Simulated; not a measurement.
# LuN (Fm-3m): a series of runs

The runs below take LuN through single point, with PBE.

Program: an electronic-structure code. These are calculated values, not measurements. Logs are shortened: lines on timing, memory, paths and dates and some standing lists are left out, and cuts for length are marked.

### Step 1. The structure

It takes space group Fm-3m (No. 225, cubic). Conventional cell: a = 4.766 Å, b = 4.766 Å, c = 4.766 Å, α = 90.00°, β = 90.00°, γ = 90.00°. Lu (site symmetry m-3m) has 6 N at 2.38 Å as nearest neighbours. Around N (site symmetry m-3m) lie 6 Lu at 2.38 Å.

### Step 2. Single point, PBE, 12.72 Å³/atom (volume scaled by 0.94)

input.yaml

```yaml
crystal:
  lattice:
    - [0.0, 2.3343536971, 2.3343536971]
    - [2.3343536971, 0.0, 2.3343536971]
    - [2.3343536971, 2.3343536971, 0.0]
  atoms:
    - { symbol: Lu, position: [0.0, 0.0, 0.0] }
    - { symbol: "N", position: [0.5, 0.5, 0.5] }
kpoints:
  mp_grid: { grid: [10, 10, 10] }
scf:
  occupations: { method: fermi_dirac, width: 0.05 }
hamiltonian:
  xc: pbe
  pseudopotentials: { kind: all_electron, lapw: { basis_error: 0.0005 } }
output:
  forces: true
  stress: true
  eigenvalues: true
```

Potentials or basis: all-electron LAPW, scalar-relativistic.

Launch:

```sh
$ dft run input.yaml --threads 1 --pin off --max-ram 3072MiB --backend cpu --events-out ev --progress --plain --runs-dir out
```

The log of the run:

```text
Warning: RAYON_NUM_THREADS=1 ignored (pool sized by the plan → 1); use --threads N
LAPW: plane waves up to 9.547 Å⁻¹, error target 5.0e-4 eV per atom; small_component_spin mean_spin; N in spheres of 0.989 Å, 7 of its electrons in bands, Dirac shells []; Lu in spheres of 1.346 Å, 41 of its electrons in bands, Dirac shells [] (how accurate: hamiltonian.pseudopotentials.lapw.basis_error, Limitations)
Engine: dft, x86_64-unknown-linux-gnu
Pseudopotentials: kind: all_electron
Pseudopotential: Lu, LAPW, valence charge 41, lapw/all_electron/scalar/gaussian/Lu, Koelling and Harmon's equation, gaussian nucleus
Pseudopotential: N, LAPW, valence charge 7, lapw/all_electron/scalar/gaussian/N, Koelling and Harmon's equation, gaussian nucleus
Functional definition: PBE
  parameter kappa = 0.804
  parameter beta = 0.06672455060314922
  exchange = pbe_x(kappa = kappa, mu = beta*pi^2/3)
  correlation = pbe_c(beta = beta)
Crystal: 2 atoms, lattice volume = 25.441 Å³
Basis set: ecut = 347.2710482208895 eV, 339 PW (Γ), exchange–correlation at level 2
Bands: 29, of which v1, the nominal top of the filled ones, is band 24 counted from 1 (23 counted from 0)
Symmetry: 48 space group operations
Space group: Fm-3m (ITA 225), of the structure as read, at distance tolerance 2.9e-5 Å
k-points: 47 of 1000
Non-local potential: Lu, projectors of the file, none
Non-local potential: N, projectors of the file, none
Initial density: superposition of atomic densities (chi_scale 0.1, normalization cell, long waves kept (reshape's long-wave potential 0.00 eV rms))
Initial wavefunctions: plane waves of lowest kinetic energy (no species holds an atomic orbital)
Functional: x = pbe(κ = 0.804, μ = 0.2195149727645171), c = pbe(β = 0.06672455060314922)
iter 1 solved again at ethr=1.20e-2 eV; its pass at ethr=1.00e-1 eV (dr2=5.78e0 eV) is discarded
SCF iter   1: F=—  HF=-397739.050499 eV  |F-HF|=—  |Δ(HF+E_count)|=         —  Δρ=1.29e-1  dr2=5.78e0  ethr=1.20e-2  ⟨swp⟩=2.0  Hψ=8327  notcnv=0
preconditioner: auto → none  [insulator: Δε(μ)=0.683 eV  Ē_g=14.682 eV  σ=0.050 eV  W_gap=1.00  n_scr=14 (ndim 8)  ℏωp=39.0 eV  f_vac=0.000  D(μ)=0.00/eV (n_scr^D=0)  ε∞_Penn≈8.0]
SCF iter   2: F=—  HF=-397738.458967 eV  |F-HF|=—  |Δ(HF+E_count)|=   5.92e-1  Δρ=9.18e-2  dr2=2.59e0  ethr=1.20e-2  ⟨swp⟩=3.0  Hψ=4128  notcnv=0
iter 3 solved again at ethr=2.57e-4 eV; its pass at ethr=5.40e-3 eV (dr2=1.24e-1 eV) is discarded
SCF iter   3: F=—  HF=-397736.677085 eV  |F-HF|=—  |Δ(HF+E_count)|=    1.78e0  Δρ=1.92e-2  dr2=1.24e-1  ethr=2.57e-4  ⟨swp⟩=2.0  Hψ=7081  notcnv=0
SCF iter   4: F=—  HF=-397736.665459 eV  |F-HF|=—  |Δ(HF+E_count)|=         —  Δρ=4.42e-3  dr2=5.24e-3  ethr=2.57e-4  ⟨swp⟩=2.0  Hψ=4305  notcnv=0
the basis was enlarged: its passes take 825.4 KiB over the memory plan, 1 of 1 planned eigensolver slots
SCF iter   5: F=—  HF=-397736.661357 eV  |F-HF|=—  |Δ(HF+E_count)|=   4.10e-3  Δρ=4.79e-3  dr2=8.29e-3  ethr=1.09e-5  ⟨swp⟩=2.9  Hψ=4209  notcnv=0
SCF iter   6: F=—  HF=-397736.658931 eV  |F-HF|=—  |Δ(HF+E_count)|=   2.43e-3  Δρ=6.47e-4  dr2=1.38e-4  ethr=1.09e-5  ⟨swp⟩=2.0  Hψ=4128  notcnv=0
SCF iter   7: F=—  HF=-397736.658869 eV  |F-HF|=—  |Δ(HF+E_count)|=   6.25e-5  Δρ=1.81e-4  dr2=1.11e-5  ethr=2.88e-7  ⟨swp⟩=2.0  Hψ=4128  notcnv=0
SCF iter   8: F=-397736.658865 eV  HF=-397736.658865 eV  |F-HF|=3.56e-8  |Δ(HF+E_count)|=   4.07e-6  Δρ=1.12e-5  dr2=4.09e-8  ethr=2.31e-8  ⟨swp⟩=2.0  Hψ=4128  notcnv=0
SCF 1 converged in 8 iterations: F = -397736.658865 eV  dr2 = 4.09e-8
SCF converged after 8 iterations
Free energy (F): -397736.658865 eV
Harris-Foulkes:  -397736.658865 eV  (|F-HF|=3.56e-8)
Internal energy: -397736.658056 eV  (E = F + TS)
E sigma→0 (E₀):  -397736.658461 eV
Entropy (-TS):   -0.000808 eV (-0.404 meV/atom)
Fermi energy:    19.283017 eV
--- Per-component energies (eV) ---
  E_band       = -4124.599021
  E_kinetic    = 441003.857246
  E_xc         = -8399.594580
  E_electrostatic = -830340.920723  (all electrons and nuclei)
  E_smearing   = -0.000808  (= −TS)
  E_closure    = 0.000000  (closes the sum)
  E_atoms      = -397720.298158  (free atoms, spherical and without spin; not in F)
  Σ components = -397736.658865   (vs F -397736.658865, Δ=0.00e0)
  Basis errors (estimates in eV, not in F): energy 1.8e-4 per atom: plane waves 1.6e-4 (8.7e-5 summed), levels above the bands 1.2e-52, relativity 3.6e-8, radial functions 2.0e-5, core shells 3.6e-7; eigenvalues (radial functions only) 2.4e-6; not estimated: angular momenta, meshes, grids; target (lapw.basis_error) 5.0e-4; muffin-tin radii N 0.989 Å, Lu 1.346 Å
--- Forces (eV/Å), atoms counted from 1 ---
  atom   1  Lu     0.00000000    -0.00000000    -0.00000000
  atom   2  N      0.00000000    -0.00000000     0.00000000
  max |Σ_I F_I| component: 6.39e-30 eV/Å
--- Stress (GPa, compression-positive) ---
       11.379577       0.000000       0.000000
        0.000000      11.379577      -0.000000
        0.000000      -0.000000      11.379577
  P = ⅓ Tr σ = 11.3796 GPa (113.796 kbar)
--- Band table (eV; the first three rows and the last of 47) ---
  k-point 0: bands = ["-355.7666", "-331.7859", "-331.7859", "-331.7859", "-165.7693", "-165.7693", "-165.7693", "-165.7564", "-165.7564", "-35.0451", "-5.4738", "-5.4738", "-5.4738", "5.0806", "15.8406", "15.8406", "15.8406", "16.0877", "16.2936", "16.2936", "16.2936", "19.4455", "19.4455", "19.4455", "22.5953", "22.5953", "22.5953", "23.2664", "25.0029"]
  k-point 1: bands = ["-355.7666", "-331.7859", "-331.7859", "-331.7859", "-165.7693", "-165.7693", "-165.7693", "-165.7564", "-165.7564", "-35.0393", "-5.5853", "-5.4822", "-5.4822", "5.2903", "15.7828", "15.8493", "15.8493", "16.0945", "16.2796", "16.2796", "16.2941", "18.6963", "19.0230", "19.0230", "22.7017", "22.9039", "22.9039", "23.9736", "25.6073"]
  k-point 2: bands = ["-355.7666", "-331.7859", "-331.7859", "-331.7859", "-165.7693", "-165.7693", "-165.7693", "-165.7564", "-165.7564", "-35.0239", "-5.8628", "-5.5039", "-5.5039", "5.8419", "15.5508", "15.8794", "15.8794", "16.1138", "16.2463", "16.2463", "16.2953", "17.4348", "18.1778", "18.1778", "22.9636", "23.7072", "23.7072", "25.3852", "27.0426"]
  k-point 46: bands = ["-355.7666", "-331.7859", "-331.7859", "-331.7859", "-165.7693", "-165.7693", "-165.7693", "-165.7564", "-165.7564", "-34.9631", "-6.1312", "-5.9743", "-5.8437", "6.4735", "15.6872", "16.0503", "16.1403", "16.2147", "16.2219", "16.2440", "16.2735", "17.0062", "17.0764", "17.2679", "22.5516", "24.8734", "27.9246", "28.5948", "28.9453"]
```

Run time: 9.9 s. Hardware: 1 thread of Intel Xeon 6975P-C (Granite Rapids), shared host; peak memory 0.41 GiB.

Results:

- Free energy: -397736.6589 eV
- Pressure: 11.4 GPa
- Band gap on the k mesh: none (metal or under the smearing width)

### Step 3. Single point, PBE, 12.99 Å³/atom (volume scaled by 0.96)

input.yaml: that of step 2 with these lines changed.

```diff
@@ -2,5 +2,5 @@
   lattice:
-    - [0.0, 2.3343536971, 2.3343536971]
-    - [2.3343536971, 0.0, 2.3343536971]
-    - [2.3343536971, 2.3343536971, 0.0]
+    - [0.0, 2.3507933493, 2.3507933493]
+    - [2.3507933493, 0.0, 2.3507933493]
+    - [2.3507933493, 2.3507933493, 0.0]
   atoms:
```

Potentials or basis: all-electron LAPW, scalar-relativistic.

Launch:

```sh
$ dft run input.yaml --threads 1 --pin off --max-ram 3072MiB --backend cpu --events-out ev --progress --plain --runs-dir out
```

Run time: 8.3 s. Hardware: 1 thread of Intel Xeon 6975P-C (Granite Rapids), shared host; peak memory 0.41 GiB.

Results (log left out):

| Item | Value |
| --- | --- |
| Free energy | -397736.6899 eV |
| Pressure | 7.0 GPa |
| Band gap on the k mesh | none (metal or under the smearing width) |

### Step 4. Single point, PBE, 13.26 Å³/atom (volume scaled by 0.98)

input.yaml: that of step 3 with these lines changed.

```diff
@@ -2,5 +2,5 @@
   lattice:
-    - [0.0, 2.3507933493, 2.3507933493]
-    - [2.3507933493, 0.0, 2.3507933493]
-    - [2.3507933493, 2.3507933493, 0.0]
+    - [0.0, 2.3670062295, 2.3670062295]
+    - [2.3670062295, 0.0, 2.3670062295]
+    - [2.3670062295, 2.3670062295, 0.0]
   atoms:
```

Launch:

```sh
$ dft run input.yaml --threads 1 --pin off --max-ram 3072MiB --backend cpu --events-out ev --progress --plain --runs-dir out
```

It took 7.4 s on 1 thread of Intel Xeon 6975P-C (Granite Rapids), shared host; peak memory 0.41 GiB.

Results (log left out):

| Item | Value |
| --- | --- |
| Free energy | -397736.7069 eV |
| Pressure | 3.1 GPa |
| Band gap on the k mesh | none (metal or under the smearing width) |

### Step 5. Single point, PBE, 13.53 Å³/atom

input.yaml: that of step 4 with these lines changed.

```diff
@@ -2,5 +2,5 @@
   lattice:
-    - [0.0, 2.3670062295, 2.3670062295]
-    - [2.3670062295, 0.0, 2.3670062295]
-    - [2.3670062295, 2.3670062295, 0.0]
+    - [0.0, 2.383, 2.383]
+    - [2.383, 0.0, 2.383]
+    - [2.383, 2.383, 0.0]
   atoms:
```

Launch:

```sh
$ dft run input.yaml --threads 1 --pin off --max-ram 3072MiB --backend cpu --events-out ev --progress --plain --runs-dir out
```

Run time: 7.1 s. Hardware: 1 thread of Intel Xeon 6975P-C (Granite Rapids), shared host; peak memory 0.4 GiB.

The run converged. Its results:

| Property | Result |
| --- | --- |
| Free energy | -397736.7114 eV |
| Pressure | -0.4 GPa |
| Band gap on the k mesh | none (metal or under the smearing width) |

### Step 6. Single point, PBE, 13.80 Å³/atom (volume scaled by 1.02)

input.yaml: that of step 5 with these lines changed.

```diff
@@ -2,5 +2,5 @@
   lattice:
-    - [0.0, 2.383, 2.383]
-    - [2.383, 0.0, 2.383]
-    - [2.383, 2.383, 0.0]
+    - [0.0, 2.3987819169, 2.3987819169]
+    - [2.3987819169, 0.0, 2.3987819169]
+    - [2.3987819169, 2.3987819169, 0.0]
   atoms:
```

Potentials or basis: all-electron LAPW, scalar-relativistic.

Launch:

```sh
$ dft run input.yaml --threads 1 --pin off --max-ram 3072MiB --backend cpu --events-out ev --progress --plain --runs-dir out
```

It took 8 s on 1 thread of Intel Xeon 6975P-C (Granite Rapids), shared host; peak memory 0.41 GiB.

Results (log left out):

```yaml
Free_energy: -397736.7045 eV
Pressure: -3.6 GPa
Band_gap_on_the_k_mesh: none (metal or under the smearing width)
```

### Step 7. Single point, PBE, 14.07 Å³/atom (volume scaled by 1.04)

input.yaml: that of step 6 with these lines changed.

```diff
@@ -2,5 +2,5 @@
   lattice:
-    - [0.0, 2.3987819169, 2.3987819169]
-    - [2.3987819169, 0.0, 2.3987819169]
-    - [2.3987819169, 2.3987819169, 0.0]
+    - [0.0, 2.4143588593, 2.4143588593]
+    - [2.4143588593, 0.0, 2.4143588593]
+    - [2.4143588593, 2.4143588593, 0.0]
   atoms:
```

Launch:

```sh
$ dft run input.yaml --threads 1 --pin off --max-ram 3072MiB --backend cpu --events-out ev --progress --plain --runs-dir out
```

Wall time 10 s (1 thread of Intel Xeon 6975P-C (Granite Rapids), shared host); peak memory 0.39 GiB.

It converged, with:

```yaml
Free_energy: -397736.6873 eV
Pressure: -6.5 GPa
Band_gap_on_the_k_mesh: 0.04 eV, indirect (least direct gap 0.71 eV)
```

Caveat: spin-orbit coupling is left out, which moves the levels of the heavy elements.

### Step 8. Single point, PBE, 14.34 Å³/atom (volume scaled by 1.06)

input.yaml: that of step 7 with these lines changed.

```diff
@@ -2,5 +2,5 @@
   lattice:
-    - [0.0, 2.4143588593, 2.4143588593]
-    - [2.4143588593, 0.0, 2.4143588593]
-    - [2.4143588593, 2.4143588593, 0.0]
+    - [0.0, 2.4297373558, 2.4297373558]
+    - [2.4297373558, 0.0, 2.4297373558]
+    - [2.4297373558, 2.4297373558, 0.0]
   atoms:
```

Launch:

```sh
$ dft run input.yaml --threads 1 --pin off --max-ram 3072MiB --backend cpu --events-out ev --progress --plain --runs-dir out
```

It took 8.5 s on 1 thread of Intel Xeon 6975P-C (Granite Rapids), shared host; peak memory 0.4 GiB.

The run converged. Its results:

```yaml
Free_energy: -397736.6609 eV
Pressure: -9.1 GPa
Band_gap_on_the_k_mesh: 0.10 eV, indirect (least direct gap 0.77 eV)
```

Caveat: spin-orbit coupling is left out, which moves the levels of the heavy elements.

### Step 9. The reference run

An earlier run on the cell as given: functional PBE; potentials or basis all-electron LAPW, scalar-relativistic; cutoff 307 eV (chosen from the basis error); basis error allowed 0.001 eV/atom; k mesh 10 × 10 × 10; occupations fermi-dirac, width 0.05 eV; no spin polarisation.

* Pressure: -0.4 GPa
* Band gap on the k mesh: none (metal or under the smearing width)
* Loewdin charges: Lu +0.71; N -0.67 e
